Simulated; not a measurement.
# Sensitivity of the gradients in CaLaAl₃O₇ to the input

Cell: a computed structure from the Materials Project (it need not be an observed phase), atoms as given.

```yaml
crystal:
  lattice:
    - [5.20631, 0.00000, 0.00000]
    - [0.00000, 7.87545, 0.00000]
    - [-0.10385, 0.00000, 7.87011]
  atoms:
    - { symbol: Ca, position: [0.98703, 0.66527, 0.07908] }
    - { symbol: Ca, position: [0.01297, 0.16528, 0.92092] }
    - { symbol: La, position: [0.98665, 0.33975, 0.40470] }
    - { symbol: La, position: [0.01335, 0.83975, 0.59530] }
    - { symbol: Al, position: [0.54180, 0.85660, 0.89718] }
    - { symbol: Al, position: [0.45820, 0.35661, 0.10282] }
    - { symbol: Al, position: [0.53889, 0.14383, 0.61038] }
    - { symbol: Al, position: [0.46111, 0.64383, 0.38962] }
    - { symbol: Al, position: [0.50048, 0.50055, 0.74940] }
    - { symbol: Al, position: [0.49952, 0.00055, 0.25060] }
    - { symbol: O, position: [0.31623, 0.50452, 0.24330] }
    - { symbol: O, position: [0.68377, 0.00452, 0.75670] }
    - { symbol: O, position: [0.20537, 0.85496, 0.88379] }
    - { symbol: O, position: [0.79463, 0.35496, 0.11621] }
    - { symbol: O, position: [0.20243, 0.13719, 0.60190] }
    - { symbol: O, position: [0.79757, 0.63719, 0.39810] }
    - { symbol: O, position: [0.30991, 0.84081, 0.34676] }
    - { symbol: O, position: [0.69009, 0.34081, 0.65324] }
    - { symbol: O, position: [0.30313, 0.16430, 0.16513] }
    - { symbol: O, position: [0.69686, 0.66430, 0.83487] }
    - { symbol: O, position: [0.69073, 0.90521, 0.09388] }
    - { symbol: O, position: [0.30927, 0.40521, 0.90612] }
    - { symbol: O, position: [0.69504, 0.08701, 0.41694] }
    - { symbol: O, position: [0.30496, 0.58701, 0.58306] }
```

Sites (sets of like atoms) are named by element and the number of their first atom in this list.

Reference run. Computed with an electronic-structure code: DFT, PBE, plane waves and PAW, scalar-relativistic, 420 eV cutoff, Γ-centred 5×3×3 k-points, Fermi–Dirac smearing 0.02 eV.

Task: The input is changed as follows: `hamiltonian.xc`: pbe → rpbe. What happens to V_zz (10²¹ V/m²) and η?

Result: 

```tsv
site	atom	V_zz reference	η reference	V_zz changed	η changed
Ca	1	-3.01	0.30	-3.04	0.29
La	3	-18.41	0.07	-18.21	0.07
Al5	5	-1.77	0.49	-1.78	0.49
Al7	7	-1.74	0.50	-1.75	0.50
Al9	9	0.92	0.36	0.92	0.36
O11	11	-1.33	0.84	-1.34	0.87
O13	13	1.54	0.24	1.58	0.23
O15	15	1.89	0.34	1.89	0.43
O17	17	-1.80	0.93	-1.87	0.90
O19	19	1.69	0.91	1.73	0.89
O21	21	-1.97	0.90	-2.03	0.90
O23	23	1.59	0.87	1.61	0.84
```

The largest change of V_zz is on La, from -18.41 to -18.21. In per cent, |V_zz| changes by +1 on Ca, -1 on La, 0 to +1 on Al, 0 to +4 on O (all sites that start above 0.5). Its pressure is 3 GPa, against 0 GPa in the reference run. SCF iterations: 8 and 9.

On the reference run: Without spin–orbit coupling (the program notes it for La) the gradients can shift by some per cent, and by up to a factor of two, as the program warns.

Of two timed runs behind this (inputs of 24 atoms), the shorter took 60 s of wall time and the longer 71 s, on one thread of Intel Xeon Platinum 8375C (Ice Lake). Launch command: `dft run input.yaml --threads 1 --pin off --max-ram 2560MiB --backend cpu --events-out ev --progress --plain --runs-dir out`. The hosts were shared, and the program was a development build.
